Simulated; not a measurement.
A sound run on ZnNi (Pm-3m), parallel moments (DFT, PBE, PAW with the program's default frozen-core files, scalar-relativistic):

```yaml
crystal:
  lattice:
    - [0.0, 2.9083, 2.9083]
    - [2.9083, 0.0, 0.0]
    - [0.0, 2.9083, -2.9083]
  atoms:
    - { symbol: Zn, position: [0.5, 0.5, 0.0] }
    - { symbol: Zn, position: [0.0, 0.5, 0.5] }
    - { symbol: Ni, position: [0.0, 0.0, 0.0], spin: 1.5 }
    - { symbol: Ni, position: [0.5, 0.0, 0.5], spin: 1.5 }
magnetization:
  spin_polarized: true
kpoints:
  mp_grid: { grid: [7, 10, 7] }
scf:
  occupations: { method: fermi_dirac, width: 0.05 }
  lower_state_search: "off"
hamiltonian:
  xc: pbe
  pseudopotentials: { kind: paw }
output:
  forces: true
  stress: true
  eigenvalues: true
  populations: true
  write_density: true
  write_potential: true
  elf: true
  volumetric_format: npy
```

It converged in 18 iterations. The moments died out: the run ends unmagnetised. Pressure -2.55 GPa.

The input is then changed, output keys apart:

```diff
-  occupations: { method: fermi_dirac, width: 0.05 }
+  occupations: { method: fermi_dirac, width: 0.3 }
+  n_extra_bands: 0
+  max_iter: 80
```

Task: What does the program do with it?

Result: The input was rejected before any iteration. The fault put in on purpose is too few bands; the log may name another complaint first.
```
Error: inconsistent input (scf.n_extra_bands): n_bands = 30 cannot host the net starting moment |Σ_I m_I| = 3.0000 μB: with N_el = 60 the majority spin channel must hold (N_el + |M|)/2 = 31.5000 electrons at no more than one per band — at least 32 bands (30 bands cap the reachable moment at 2·n_bands − N_el = 0.0000 μB); raise scf.n_extra_bands until at least 32 bands are solved (omitted, it auto-derives to 40)
```
